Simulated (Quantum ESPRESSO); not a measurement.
## NbB2 under changes of volume

One of the cells (9.089 Å³/atom); the others are scaled copies at fixed shape and fractional positions:

```xyz
3
Lattice="3.0860 0.0000 0.0000 -1.5430 2.6726 0.0000 0.0000 0.0000 3.3060" Properties=species:S:1:pos:R:3 pbc="T T T"
Nb    0.0000    0.0000    0.0000
B     1.5430    0.8909    1.6530
B     0.0000    1.7817    1.6530
```

| Property | Result |
| --- | --- |
| Program | Quantum ESPRESSO 7.5 |
| Functional | r2SCAN |
| Potentials or basis | SG15 PBE 1.2 |
| Cutoff | 952 eV |
| Density cutoff | 3810 eV |
| k mesh | 8 × 8 × 6 |
| Occupations | fermi-dirac, width 0.05 eV |
| Spin | no spin polarisation |

| volume (Å³/atom) | energy over the lowest point (meV/atom) | pressure (GPa) |
| --- | --- | --- |
| 8.543 | 50.52 | 25.5 |
| 8.725 | 25.75 | 17.5 |
| 8.907 | ? | ? |
| 9.089 | 1.26 | 3.8 |
| 9.271 | 0.00 | -2.1 |
| 9.452 | 5.17 | -7.5 |
| 9.634 | 16.14 | -12.4 |

Problem. What does the run at 8.907 Å³/atom give?

Solution. Energy over the lowest point 9.60 meV/atom; pressure 10.3 GPa.

Worked out: A Birch-Murnaghan fit of order 3 (a polynomial in V^(-2/3)) to the other rows has its minimum at 9.21 Å³/atom with B0 = V·E''(V) = 295 GPa and B' = 3.9 at fixed shape and positions, which overstates the stiffness. It gives 9.59 meV/atom at 8.907 Å³/atom, against the run's 9.60, and -dE/dV = 10.7 GPa, against 10.3.

Energies are extrapolated to zero smearing.

Caveats: the potentials were made for another functional, which shifts forces and pressure.

Cost: 7 timed runs behind this (r2SCAN single point; inputs of 3 atoms) took 2.3 to 2.5 min of wall time each (median 2.4 min), on 2 MPI ranks of Arm Neoverse V2. Launch command: `OMP_NUM_THREADS=1 mpirun -n 2 pw.x -nk 2 -in pw.in > pw.out`. The hosts were shared with other jobs, which can slow a run.
